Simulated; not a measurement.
A plane-wave DFT run (scalar-relativistic PAW potentials unless the input names others): input and command.

```yaml
crystal:
  lattice:
    - [3.9158751022, 0.0, 0.0]
    - [-1.9579375511, 3.3912473165, 0.0]
    - [0.0, 0.0, 6.2456541448]
  atoms:
    - { symbol: sn, position: [0.33333333, 0.66666667, 0.0143125734] }
    - { symbol: Se, position: [0.0, 0.0, 0.7543477733] }
    - { symbol: S, position: [0.66666667, 0.33333333, 0.2313406534] }
basis:
  ecutwfc: 420
kpoints:
  mp_grid: { grid: [9, 9, 4] }
hamiltonian:
  xc: pbesol
scf:
  occupations: { method: gaussian, width: 0.02 }
  max_iter: 100
output:
  forces: true
  eigenvalues: true
  stress: true
```

```bash
dft run input.yaml --threads 1 --pin off --max-ram 1331MiB --backend cpu --events-out ev --progress --plain --runs-dir out
```

**Question.** What will the program do with this input?

**Answer.** The program refuses it, because of an unknown element (crystal.atoms[0].symbol: "Sn" → "sn"). With the sound run's settings it is accepted.

Abridged log:
```
Error: YAML parse error: error: line 7 column 17: `sn` is not an element symbol (H … Og, case-exact)
 --> <input>:7:17
  |
5 |     - [0.0, 0.0, 6.2456541448]
6 |   atoms:
7 |     - { symbol: sn, position: [0.33333333, 0.66666667, 0.0143125734] }
  |                 ^ `sn` is not an element symbol (H … Og, case-exact)
8 |     - { symbol: Se, position: [0.0, 0.0, 0.7543477733] }
9 |     - { symbol: S, position: [0.66666667, 0.33333333, 0.2313406534] }
  |
```